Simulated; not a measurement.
A plane-wave DFT run (scalar-relativistic PAW potentials unless the input names others): input and command.

```yaml
crystal:
  lattice:
    - [2.50643816, 0.0, 0.0]
    - [-1.25321908, 2.1706391196, 0.0]
    - [0.0, 0.0, 25.6168458209]
  atoms:
    - { symbol: B, position: [0.3333333333, 0.6666666667, 0.3318129039], spin: 2.0 }
    - { symbol: "N", position: [0.6666666667, 0.3333333333, 0.3318129039] }
    - { symbol: B, position: [0.6666666667, 0.3333333333, 0.4609631878] }
    - { symbol: "N", position: [0.3333333333, 0.6666666667, 0.4609631878] }
    - { symbol: B, position: [0.3333333333, 0.6666666667, 0.5901134717] }
    - { symbol: "N", position: [0.6666666667, 0.3333333333, 0.5901134717] }
    - { symbol: H, position: [0.6666666667, 1.3333333333, 0.6670872878], spin: 1.0 }
basis:
  ecutwfc: 420
kpoints:
  mp_grid: { grid: [12, 12, 1] }
hamiltonian:
  xc: pbe
  dispersion: d3bj
scf:
  occupations: { method: gaussian, width: 0.05 }
  max_iter: 80
output:
  forces: true
  eigenvalues: true
  stress: true
efield:
  axis: 3
  dipole_correction: true
  ramp_width: 0.04
```

```bash
dft run input.yaml --threads 1 --pin off --max-ram 2560MiB --backend cpu --events-out ev --progress --plain --runs-dir out
```

Question: Will this input run?

Answer: The program refuses it, because of a moment without spin polarisation (magnetization: {"spin_polarized": true} → not typed; crystal.atoms[0].spin: not typed → 2.0). With the sound run's settings it is accepted.

Abridged log:
```
Error: inconsistent input (magnetization.spin_polarized): false but per-atom `spin:`, `per_species`, `initial_magnetization`, `magnetic_field`, or `spin_locking` is set
```